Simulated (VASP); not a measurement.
Input of a VASP 6.6.1 run:

The input INCAR:

```
SYSTEM = NbRu
ALGO     = Normal         ! electronic algorithm
EDIFF    = 1E-6           ! SCF threshold, eV
ENCUT    = 520            ! plane-wave cutoff, eV
GGA      = PE             ! functional
ISIF     = 2              ! what is computed and relaxed
ISMEAR   = 0              ! smearing method
IVDW     = 1              ! dispersion correction
LASPH    = .TRUE.         ! aspherical terms in the spheres
LCHARG   = .FALSE.        ! write CHGCAR
LDAU     = .TRUE.         ! DFT+U
LDAUJ    = 0 0          
LDAUL    = 2 2            ! shell
LDAUPRINT= 1            
LDAUTYPE = 2            
LDAUU    = 7 3.5          ! U, eV
LMAXMIX  = 4              ! l up to which the mixer works
LREAL    = .FALSE.        ! projectors in reciprocal space
LWAVE    = .FALSE.        ! write WAVECAR
NELM     = 60             ! most SCF steps
PREC     = Accurate       ! precision mode
SIGMA    = 0.1            ! smearing width, eV
```

File NbRu.cif:

```cif
data_NbRu
_cell_length_a 3.14096770
_cell_length_b 3.14096770
_cell_length_c 3.14096770
_cell_angle_alpha 90.00000000
_cell_angle_beta 90.00000000
_cell_angle_gamma 90.00000000
_space_group_name_H-M_alt 'Pm-3m'
_space_group_name_Hall '-P 4 2 3'
_space_group_IT_number 221
loop_
_space_group_symop_operation_xyz
'x,y,z'
'-x,-y,-z'
'-y,x,z'
'y,-x,-z'
'-x,-y,z'
'x,y,-z'
'y,-x,z'
'-y,x,-z'
'x,-y,-z'
'-x,y,z'
'-y,-x,-z'
'y,x,z'
'-x,y,-z'
'x,-y,z'
'y,x,-z'
'-y,-x,z'
'z,x,y'
'-z,-x,-y'
'z,-y,x'
'-z,y,-x'
'z,-x,-y'
'-z,x,y'
'z,y,-x'
'-z,-y,x'
'-z,x,-y'
'z,-x,y'
'-z,-y,-x'
'z,y,x'
'-z,-x,y'
'z,x,-y'
'-z,y,x'
'z,-y,-x'
'y,z,x'
'-y,-z,-x'
'x,z,-y'
'-x,-z,y'
'-y,z,-x'
'y,-z,x'
'-x,z,y'
'x,-z,-y'
'-y,-z,x'
'y,z,-x'
'-x,-z,-y'
'x,z,y'
'y,-z,-x'
'-y,z,x'
'x,-z,y'
'-x,z,-y'
loop_
_atom_site_label
_atom_site_type_symbol
_atom_site_symmetry_multiplicity
_atom_site_Wyckoff_symbol
_atom_site_fract_x
_atom_site_fract_y
_atom_site_fract_z
_atom_site_occupancy
Ru1 Ru 1 b 0.5000000000 0.5000000000 0.5000000000 1
Nb1 Nb 1 a 0.0000000000 0.0000000000 0.0000000000 1
```

File KPOINTS:

```
k-points
0
G
  9 9 9
  0 0 0
```

Contents of POSCAR:

```
Ru Nb
 1.0000000000000000
     3.1409677000000000    0.0000000000000000    0.0000000000000000
     0.0000000000000000    3.1409677000000000    0.0000000000000000
     0.0000000000000000    0.0000000000000000    3.1409677000000000
 Ru  Nb 
   1   1
Cartesian
  1.5704838499999998  1.5704838499999998  1.5704838499999998
  0.0000000000000000  0.0000000000000000  0.0000000000000000
```

Potentials or basis: VASP PAW PBE potentials, release 54 (Ru_pv, Nb_sv).

Run with:

```sh
$ ase convert -i cif -o vasp NbRu.cif POSCAR
$ cat potpaw_PBE.54/Ru_pv/POTCAR potpaw_PBE.54/Nb_sv/POTCAR > POTCAR
$ mpirun -np 1 vasp_std > vasp.out
```

Question: What does it give for the pressure?

Answer: 10.2 GPa.

Question: What does it give for the band gap on the k mesh?

Answer: None (metal or under the smearing width).

Question: Estimate the dispersion energy per atom.

Answer: -0.649 eV.

Eigenvalues of the final occupation matrices:
```tsv
site	spin	trace	eigenvalues
site 1 d	1	3.10	0.40 0.40 0.77 0.77 0.77
site 1 d	2	3.10	0.40 0.40 0.77 0.77 0.77
site 2 d	1	1.03	0.19 0.19 0.19 0.23 0.23
site 2 d	2	1.03	0.19 0.19 0.19 0.23 0.23
```

Caveat: atom-pairwise D2, TS and ULG terms overbind metals; U without spin polarisation on a metal has little footing; pairwise dispersion overbinds metals, which lowers pressure and volume; the U is typed as a test and isn't derived for this compound.

Timing: the PBE+D2+U single point behind this (2 atoms in its input) took 16 s on one MPI rank of Intel Xeon Platinum 8488C (Sapphire Rapids). The host was shared with other jobs.
